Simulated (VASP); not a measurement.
# AgBr (Fm-3m) in VASP: a series of runs, part 2 of 2

VASP 6.6.1. The steps go on from the part before.

## (3) Elastic constants, vdW-DF2

File POSCAR:

```
AgBr
1.0
    0.0000000000      2.8701500000      2.8701500000
    2.8701500000      0.0000000000      2.8701500000
    2.8701500000      2.8701500000      0.0000000000
Ag Br
1 1
Direct
    0.0000000000      0.0000000000      0.0000000000
    0.5000000000      0.5000000000      0.5000000000
```

File INCAR.step1:

```
SYSTEM = AgBr
AGGAC = 0.0
ALGO = Normal
EDIFF = 1E-8
EDIFFG = -0.002
ENCUT = 580
GGA = ML
IBRION = 2
ISIF = 3
ISMEAR = 0
LASPH = .TRUE.
LCHARG = .FALSE.
LREAL = .FALSE.
LUSE_VDW = .TRUE.
LWAVE = .FALSE.
NELM = 80
NSW = 40
PREC = Accurate
SIGMA = 0.05
ZAB_VDW = -1.8867
```

File INCAR.step2:

```
SYSTEM = AgBr
AGGAC = 0.0
ALGO = Normal
EDIFF = 1E-8
ENCUT = 580
GGA = ML
IBRION = 6
ISIF = 3
ISMEAR = 0
LASPH = .TRUE.
LCHARG = .FALSE.
LREAL = .FALSE.
LUSE_VDW = .TRUE.
LWAVE = .FALSE.
NELM = 80
NFREE = 2
NSW = 1
POTIM = 0.015
PREC = Accurate
SIGMA = 0.05
ZAB_VDW = -1.8867
```

File KPOINTS:

```
k-points
0
G
  6 6 6
  0 0 0
```

Potentials or basis: VASP PAW PBE potentials, release 64 (Ag, Br).

The run is started by

```
cat potpaw_PBE.64/Ag/POTCAR potpaw_PBE.64/Br/POTCAR > POTCAR
cp INCAR.step1 INCAR
mpirun -np 1 vasp_std > vasp.out
cp CONTCAR POSCAR
cp INCAR.step2 INCAR
mpirun -np 1 vasp_std > vasp.out
```

OUTCAR:

```text
SYSTEM = AgBr
   EDIFF = 1E-8
   ENCUT = 580
   GGA = ML
   IBRION = 6
   ISIF = 3
   ISMEAR = 0
   LASPH = .TRUE.
   LREAL = .FALSE.
   NELM = 80
   NFREE = 2
   NSW = 1
   POTIM = 0.015
   PREC = Accurate

 ion  position               nearest neighbor table
   1  0.000  0.000  0.000-   2 3.02   2 3.02   2 3.02   2 3.02   2 3.02   2 3.02
   2  0.500  0.500  0.500-   1 3.02   1 3.02   1 3.02   1 3.02   1 3.02   1 3.02

  LATTYP: Found a face centered cubic cell.
 ALAT       =     6.0363792763

  Lattice vectors:

 A1 = (   0.0000000000,   3.0181896382,   3.0181896382)
 A2 = (   3.0181896382,   0.0000000000,   3.0181896382)
 A3 = (   3.0181896382,   3.0181896382,   0.0000000000)

Analysis of symmetry for initial positions (statically):
=====================================================================
 Subroutine PRICEL returns:
 Original cell was already a primitive cell.

 Routine SETGRP: Setting up the symmetry group for a
 face centered cubic supercell.

 Subroutine GETGRP returns: Found 48 space group operations
 (whereof 48 operations were pure point group operations)
 out of a pool of 48 trial point group operations.

The static configuration has the point symmetry O_h .

Analysis of symmetry for dynamics (positions and initial velocities):
=====================================================================
 Subroutine PRICEL returns:
 Original cell was already a primitive cell.

 Routine SETGRP: Setting up the symmetry group for a
 face centered cubic supercell.

 Subroutine GETGRP returns: Found 48 space group operations
 (whereof 48 operations were pure point group operations)
 out of a pool of 48 trial point group operations.

The dynamic configuration has the point symmetry O_h .

 Subroutine INISYM returns: Found 48 space group operations
 (whereof 48 operations are pure point group operations),
 and found     1 'primitive' translations

----------------------------------------------------------------------------------------

                                     Primitive cell

  volume of cell :      54.9882

  direct lattice vectors                    reciprocal lattice vectors
     0.000000000  3.018189638  3.018189638    -0.165662221  0.165662221  0.165662221
     3.018189638  0.000000000  3.018189638     0.165662221 -0.165662221  0.165662221
     3.018189638  3.018189638  0.000000000     0.165662221  0.165662221 -0.165662221

  length of vectors
     4.268364720  4.268364720  4.268364720     0.286935384  0.286935384  0.286935384

  position of ions in fractional coordinates (direct lattice)
     0.000000000  0.000000000  0.000000000
     0.500000000  0.500000000  0.500000000

  ion indices of the primitive-cell ions
   primitive index   ion index
                 1           1
[... 308 lines left out ...]

 number of electron      18.0000001 magnetization

 Free energy of the ion-electron system (eV)
  ---------------------------------------------------
  ext. energy  EPLUGINS =         0.00000000
  ---------------------------------------------------
  free energy    TOTEN  =        -0.22803443 eV

  energy without entropy =       -0.22803443  energy(sigma->0) =       -0.22803443

 E-fermi :   2.1024     XC(G=0):  -9.0952

 val. band max:        1.8376185153   @ k =   0.5000   0.0000   0.0000
 cond. band min:       2.5047979815   @ k =   0.0000   0.0000   0.0000
 fundamental gap:      0.6671794662
 Fermi energy:         2.1023862866

 k-point     1 :       0.0000    0.0000    0.0000
  band No.  band energies     occupation
      1     -12.3767      2.00000
      2      -0.4899      2.00000
      3      -0.4899      2.00000
      4      -0.4894      2.00000
      5      -0.4779      2.00000
      6      -0.4762      2.00000
      7       0.4920      2.00000
      8       0.4920      2.00000
      9       0.4929      2.00000
     10       2.5048      0.00000
     11      11.9683      0.00000
     12      11.9683      0.00000
     13      11.9700      0.00000
[... 354 lines left out ...]
  band No.  band energies     occupation
      1     -12.0729      2.00000
      2      -1.6669      2.00000
      3      -1.3035      2.00000
      4      -1.1847      2.00000
      5      -0.3391      2.00000
      6      -0.2775      2.00000
      7       0.0846      2.00000
      8       0.1684      2.00000
      9       1.3119      2.00000
     10       5.4067      0.00000
     11       8.1319      0.00000
     12       9.6160      0.00000
     13      10.0866      0.00000

 [... further k-points ...]

------------------------ aborting loop because EDIFF is reached ----------------------------------------

  FORCE on cell =-STRESS in cart. coord.  units (eV):
  Direction    XX          YY          ZZ          XY          YZ          ZX
  --------------------------------------------------------------------------------------
  -------------------------------------------------------------------------------------
  Total        0.0030645      0.0009629      0.0009629      0.0000000      0.0000000      0.0000000
  in kB        0.0892894      0.0280559      0.0280559      0.0000000      0.0000000      0.0000000
  external PRESSURE =       0.0484671 kB  Pullay stress =       0.0000000 kB
[... 21 lines left out ...]
  energy  without entropy=       -0.2280344275  energy(sigma->0) =       -0.22803443

Total vdW correction in eV:      3.6224192

 INTERNAL STRAIN TENSORS FROM STRAINED CELLS
 ============================================

 INTERNAL STRAIN TENSOR FOR ION    1 for displacements in x,y,z  (eV/Angst):
          X           Y           Z          XY          YZ          ZX
  --------------------------------------------------------------------------------
  x     0.00000     0.00000     0.00000    -0.00000    -0.00000     0.00000
  y     0.00000     0.00000     0.00000    -0.00000     0.00000     0.00000
  z    -0.00000     0.00000    -0.00000     0.00000    -0.00000     0.00000

 INTERNAL STRAIN TENSORS FROM DISPLACED ATOMS
 ============================================

 INTERNAL STRAIN TENSOR FOR ION    1 for displacements in x,y,z  (eV/Angst):
          X           Y           Z          XY          YZ          ZX
  --------------------------------------------------------------------------------
  x     0.00000     0.00000     0.00000     0.00000     0.00000     0.00000
  y     0.00000     0.00000     0.00000     0.00000     0.00000     0.00000
  z     0.00000     0.00000     0.00000     0.00000     0.00000     0.00000

 INTERNAL STRAIN TENSOR FOR ION    2 for displacements in x,y,z  (eV/Angst):
          X           Y           Z          XY          YZ          ZX
  --------------------------------------------------------------------------------
  x     0.00000     0.00000     0.00000     0.00000     0.00000     0.00000
  y     0.00000     0.00000     0.00000     0.00000     0.00000     0.00000
  z     0.00000     0.00000     0.00000     0.00000     0.00000     0.00000

 Eigenvectors and eigenvalues of the dynamical matrix
 ----------------------------------------------------

   1 f  =    2.050512 THz    12.883747 2PiTHz   68.397717 cm-1     8.480232 meV
             X         Y         Z           dx          dy          dz
      0.000000  0.000000  0.000000    -0.002137   -0.650811    0.000000
      3.018190  3.018190  3.018190     0.002493    0.759233    0.000000
[... 21 lines left out ...]
   6 f/i=    0.004102 THz     0.025774 2PiTHz    0.136831 cm-1     0.016965 meV
             X         Y         Z           dx          dy          dz
      0.000000  0.000000  0.000000     0.536861   -0.536861    0.000000
      3.018190  3.018190  3.018190     0.460195   -0.460195    0.000000

--------------------------------------------------------------------------------------------------------

 ELASTIC MODULI CONTR FROM IONIC RELAXATION (kBar)
 Direction    XX          YY          ZZ          XY          YZ          ZX
 --------------------------------------------------------------------------------
 XX           0.0000      0.0000      0.0000      0.0000      0.0000      0.0000
 YY           0.0000      0.0000      0.0000      0.0000      0.0000      0.0000
 ZZ           0.0000      0.0000      0.0000      0.0000      0.0000      0.0000
 XY           0.0000      0.0000      0.0000      0.0000      0.0000      0.0000
 YZ           0.0000      0.0000      0.0000      0.0000      0.0000      0.0000
 ZX           0.0000      0.0000      0.0000      0.0000      0.0000      0.0000
 --------------------------------------------------------------------------------

 TOTAL ELASTIC MODULI (kBar)
 Direction    XX          YY          ZZ          XY          YZ          ZX
 --------------------------------------------------------------------------------
 XX         490.3898    272.1502    272.1502      0.0000     -0.0000     -0.0000
 YY         272.1502    490.3898    272.1502      0.0000      0.0000      0.0000
 ZZ         272.1502    272.1502    490.3898     -0.0000      0.0000      0.0000
 XY           0.0000      0.0000     -0.0000     77.8415      0.0000      0.0000
 YZ          -0.0000      0.0000      0.0000      0.0000     77.8415      0.0000
 ZX          -0.0000      0.0000      0.0000      0.0000      0.0000     77.8415
 --------------------------------------------------------------------------------
```

Run time: 18 min. Hardware: 1 thread of AMD EPYC 9R45 (Zen 5), shared host; peak memory 0.48 GiB.

What came out:

```yaml
Relaxed_volume: 27.49 Å³/atom
Relaxed_cell: a = 4.268 Å, b = 4.268 Å, c = 4.268 Å, α = 60.00°, β = 60.00°, γ = 60.00°
Space_group_after_relaxing_to_0.05_Å: Fm-3m (No. 225)
Elastic_constants_C11_C12_C44: 49, 27, 8 GPa
Voigt_bulk_modulus: 34 GPa
Highest_phonon_frequency_at_Γ_LO-TO_splitting_left_out: 68 cm⁻¹
```

The path:
```
step  energy change (eV)  largest force (eV/Å)  pressure (GPa)  volume (Å³)
   1              0.0000                0.0000            7.59        47.29
   2             -0.1562                0.0000           -0.24        55.37
   3             -0.1565                0.0000            0.02        54.95
   4             -0.1564                0.0000           -0.08        55.11
   5             -0.1565                0.0000           -0.01        55.01
   6             -0.1565                0.0000            0.00        54.99
```

Final structure:
```xyz
2
Lattice="0.0000 3.0182 3.0182 3.0182 0.0000 3.0182 3.0182 3.0182 0.0000" Properties=species:S:1:pos:R:3 pbc="T T T"
Ag    0.0000    0.0000    0.0000
Br    3.0182    3.0182    3.0182
```

Phonon frequencies in cm⁻¹ (negative: imaginary):
| q point | frequencies |
| --- | --- |
| (0.000, 0.000, 0.000) | 0 0 0 68 68 68 |

Elastic tensor in Voigt notation (GPa, in the Cartesian axes of the cell as first typed):
```
49 27 27  0  0  0
27 49 27  0  0  0
27 27 49  0  0  0
 0  0  0  8  0  0
 0  0  0  0  8  0
 0  0  0  0  0  8
```

Clamped-ion elastic tensor (GPa):
```
49 27 27  0  0  0
27 49 27  0  0  0
27 27 49  0  0  0
 0  0  0  8  0  0
 0  0  0  0  8  0
 0  0  0  0  0  8
```

Caveat: the volume moved by over 15 % at a fixed basis, so the end points are rough; the PAW data sets were made with another functional, which shifts forces and pressure a little.

## (4) Equation of state, PBE+D4, spin-orbit coupling, no magnetisation

File run.py:

```python
from ase.calculators.vasp import Vasp
from ase.eos import EquationOfState
from ase.io import Trajectory
from ase.spacegroup import crystal
from ase.units import GPa

atoms = crystal(
    ['Ag', 'Br'],
    basis=[[0.0, 0.0, 0.0], [0.5, 0.0, 0.0]],
    spacegroup=225,
    setting=1,
    cellpar=[5.7403, 5.7403, 5.7403, 90.0, 90.0, 90.0],
    primitive_cell=True,
)
calc = Vasp(
    directory='calc',
    xc='pbe',
    pp='PBE',
    setups='recommended',
    prec='Accurate',
    encut=520,
    ediff=1e-07,
    ismear=0,
    sigma=0.05,
    lreal=False,
    lasph=True,
    nelm=100,
    algo='Normal',
    isif=2,
    lwave=False,
    lcharg=False,
    lorbit=11,
    lsorbit=True,
    gga_compat=False,
    lmaxmix=4,
    ivdw=13,
    kpts=[6, 6, 6],
    gamma=True,
)
atoms.calc = calc
cell = atoms.cell.copy()
volumes, energies = [], []
traj = Trajectory('eos.traj', 'w')
for x in [0.94, 0.96, 0.98, 1.0, 1.02, 1.04, 1.06]:
    atoms.set_cell(cell * x ** (1 / 3), scale_atoms=True)
    volumes.append(atoms.get_volume())
    energies.append(atoms.get_potential_energy())
    traj.write(atoms)
    print(f'{x:5.2f} {volumes[-1]:12.5f} {energies[-1]:14.6f}')

v0, e0, B = EquationOfState(volumes, energies, eos='birchmurnaghan').fit()
print(f'V0 = {v0:.4f} A^3, E0 = {e0:.6f} eV, B = {B / GPa:.2f} GPa')
```

The run is started by

```
python run.py
```

It took 8.8 min on 1 thread of AMD EPYC 9R45 (Zen 5), shared host; peak memory 0.31 GiB.

Results (log left out):

| Quantity | Value |
| --- | --- |
| Equilibrium volume | 23.57 Å³/atom |
| Bulk modulus | 47 GPa |
| Pressure derivative of the bulk modulus | 5.3 |

Energy against volume, from the lowest point:
| volume (Å³/atom) | energy (meV/atom) |
| --- | --- |
| 22.225 | 12.81 |
| 22.698 | 5.14 |
| 23.171 | 1.02 |
| 23.644 | 0.00 |
| 24.116 | 1.73 |
| 24.589 | 5.87 |
| 25.062 | 12.14 |

## (5) Band structure, PBEsol

POSCAR is that of step 3.

File INCAR.step1:

```
SYSTEM = AgBr
PREC = Accurate
ENCUT = 520
EDIFF = 1E-7
ISMEAR = 0
SIGMA = 0.02
LREAL = .False.
LASPH = .True.
NELM = 100
ALGO = Normal
ISIF = 2
LWAVE = .False.
LCHARG = .True.
LMAXMIX = 4
GGA = PS
NBANDS = 16
```

File KPOINTS.step1:

```
regular mesh
0
Gamma
  8 8 8
  0 0 0
```

File INCAR.step2:

```
SYSTEM = AgBr
PREC = Accurate
ENCUT = 520
EDIFF = 1E-7
ISMEAR = 0
SIGMA = 0.05
LREAL = .False.
LASPH = .True.
NELM = 100
ALGO = Normal
ISIF = 2
LWAVE = .False.
LCHARG = .False.
LMAXMIX = 4
GGA = PS
NBANDS = 16
ICHARG = 11
```

File KPOINTS.step2:

```
path GXWKGLUWLK,UX
10
line-mode
reciprocal
 0.0000000000  0.0000000000  0.0000000000  G
 0.5000000000  0.0000000000  0.5000000000  X

 0.5000000000  0.0000000000  0.5000000000  X
 0.5000000000  0.2500000000  0.7500000000  W

 0.5000000000  0.2500000000  0.7500000000  W
 0.3750000000  0.3750000000  0.7500000000  K

 0.3750000000  0.3750000000  0.7500000000  K
 0.0000000000  0.0000000000  0.0000000000  G

 0.0000000000  0.0000000000  0.0000000000  G
 0.5000000000  0.5000000000  0.5000000000  L

 0.5000000000  0.5000000000  0.5000000000  L
 0.6250000000  0.2500000000  0.6250000000  U

 0.6250000000  0.2500000000  0.6250000000  U
 0.5000000000  0.2500000000  0.7500000000  W

 0.5000000000  0.2500000000  0.7500000000  W
 0.5000000000  0.5000000000  0.5000000000  L

 0.5000000000  0.5000000000  0.5000000000  L
 0.3750000000  0.3750000000  0.7500000000  K

 0.6250000000  0.2500000000  0.6250000000  U
 0.5000000000  0.0000000000  0.5000000000  X
```

The run is started by

```
cat potpaw_PBE.64/Ag/POTCAR potpaw_PBE.64/Br/POTCAR > POTCAR
cp INCAR.step1 INCAR
cp KPOINTS.step1 KPOINTS
mpirun -np 1 vasp_std > vasp.out
cp INCAR.step2 INCAR
cp KPOINTS.step2 KPOINTS
mpirun -np 1 vasp_std > vasp.out
```

It took 28 s on 1 thread of Intel Xeon 6975P-C (Granite Rapids), shared host; peak memory 0.21 GiB.

It converged, with:

* Band gap on the k mesh: 0.50 eV, indirect (least direct gap 2.45 eV)
* Band gap along the path: 0.50 eV, indirect (least direct gap 2.45 eV)

Levels at the corners of the path, in eV from the valence-band top:
| point | band 7 | band 8 | band 9 | band 10 | band 11 | band 12 |
| --- | --- | --- | --- | --- | --- | --- |
| Γ | -1.95 | -1.95 | -1.95 | 0.50 | 9.81 | 9.81 |
| X | -2.40 | -2.40 | -2.30 | 1.47 | 6.90 | 8.90 |
| X | -2.40 | -2.40 | -2.30 | 1.47 | 6.90 | 8.90 |
| W | -2.31 | -2.31 | -1.57 | 3.70 | 7.00 | 7.52 |
| W | -2.31 | -2.31 | -1.57 | 3.70 | 7.00 | 7.52 |
| K | -2.23 | -2.05 | -1.22 | 2.85 | 6.69 | 8.08 |
| K | -2.23 | -2.05 | -1.22 | 2.85 | 6.69 | 8.08 |
| Γ | -1.95 | -1.95 | -1.95 | 0.50 | 9.81 | 9.81 |
| Γ | -1.95 | -1.95 | -1.95 | 0.50 | 9.81 | 9.81 |
| L | -2.17 | 0.00 | 0.00 | 3.55 | 6.51 | 6.63 |
| L | -2.17 | 0.00 | 0.00 | 3.55 | 6.51 | 6.63 |
| U | -2.23 | -2.05 | -1.22 | 2.85 | 6.69 | 8.08 |
| U | -2.23 | -2.05 | -1.22 | 2.85 | 6.69 | 8.08 |
| W | -2.31 | -2.31 | -1.57 | 3.70 | 7.00 | 7.52 |
| W | -2.31 | -2.31 | -1.57 | 3.70 | 7.00 | 7.52 |
| L | -2.17 | 0.00 | 0.00 | 3.55 | 6.51 | 6.63 |
| L | -2.17 | 0.00 | 0.00 | 3.55 | 6.51 | 6.63 |
| K | -2.23 | -2.05 | -1.22 | 2.85 | 6.69 | 8.08 |
| U | -2.23 | -2.05 | -1.22 | 2.85 | 6.69 | 8.08 |
| X | -2.40 | -2.40 | -2.30 | 1.47 | 6.90 | 8.90 |

Caveat: the log is that of the step along the path at fixed density, whose energy, stress, charges and moments have no meaning; the PAW data sets were made with another functional, which shifts forces and pressure a little. A hybrid or GW would open this gap; PBEsol tends to underestimate it.
